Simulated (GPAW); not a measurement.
The system is BaTiO3 (Barioperovskite).

```
Ba Ti O
1.0
     3.98550    0.00000    0.00000
     0.00000    4.01782    0.00000
     0.00000    0.01167    4.01780
Ba Ti O
1 1 3
Direct
  0.00000 0.00000 0.00000
  0.50000 0.51240 0.51240
  0.50000 0.99184 0.50524
  0.50000 0.50524 0.99184
  0.00000 0.48740 0.48740
```

```yaml
Program: GPAW 26.7.0
Task: relaxation of cell and atoms
Functional: BLYP
Dispersion: D4
Potentials_or_basis: PAW data sets generated in the run's folder for this functional
Cutoff: 800 eV
Basis: pw
k_mesh: 4 × 4 × 4
Occupations: fermi-dirac, width 0.05 eV
Spin: no spin polarisation
```

At the start: pressure 3.6 GPa; volume 12.87 Å³/atom.

Q: Where does the relaxation end?

A: Over 17 steps the energy falls by 17.5 meV/atom and the volume is 13.51 Å³/atom (+5.0 %); space group Amm2 (No. 38, to 0.05 Å).

The path:
| step | energy change (eV) | largest force (eV/Å) | pressure (GPa) | volume (Å³) |
| --- | --- | --- | --- | --- |
| 1 | 0.0000 | 0.2904 | 3.63 | 64.34 |
| 2 | -0.0077 | 0.2820 | 3.29 | 64.50 |
| 3 | -0.0719 | 0.1769 | -0.72 | 67.23 |
| 4 | -0.0730 | 0.1421 | -0.42 | 67.00 |
| 5 | -0.0750 | 0.0964 | 0.03 | 66.80 |
| 6 | -0.0777 | 0.0595 | 0.63 | 66.67 |
| 7 | -0.0792 | 0.1221 | 0.78 | 66.75 |
| 8 | -0.0809 | 0.1672 | 0.71 | 66.92 |
| 9 | -0.0835 | 0.1533 | 0.42 | 67.21 |
| 10 | -0.0855 | 0.0621 | 0.06 | 67.44 |
| 11 | -0.0862 | 0.0735 | -0.08 | 67.50 |
| 12 | -0.0866 | 0.0681 | -0.08 | 67.49 |
| 13 | -0.0869 | 0.0593 | 0.00 | 67.47 |
| 14 | -0.0871 | 0.0362 | 0.08 | 67.47 |
| 15 | -0.0873 | 0.0240 | 0.11 | 67.49 |
| 16 | -0.0874 | 0.0213 | 0.08 | 67.53 |
| 17 | -0.0874 | 0.0144 | 0.02 | 67.55 |

Final structure:
```
CELL_PARAMETERS angstrom
3.97844 0.00000 0.00000
0.00000 4.12079 0.01553
0.00000 0.02750 4.12072
ATOMIC_POSITIONS crystal
Ba 0.00000 0.01241 0.01241
Ti 0.50000 0.52844 0.52844
O 0.50000 0.97557 0.49283
O 0.50000 0.49283 0.97557
O 0.00000 0.48691 0.48691
```

Caveat: the k mesh is coarse; the real-space grid changes only in steps as the cell moves.

Cost: the BLYP+D4 cell relaxation behind this (5 atoms in its input) needed 8.9 min (wall time) on one thread of Arm Neoverse V2. The host was shared, so the time is rough.
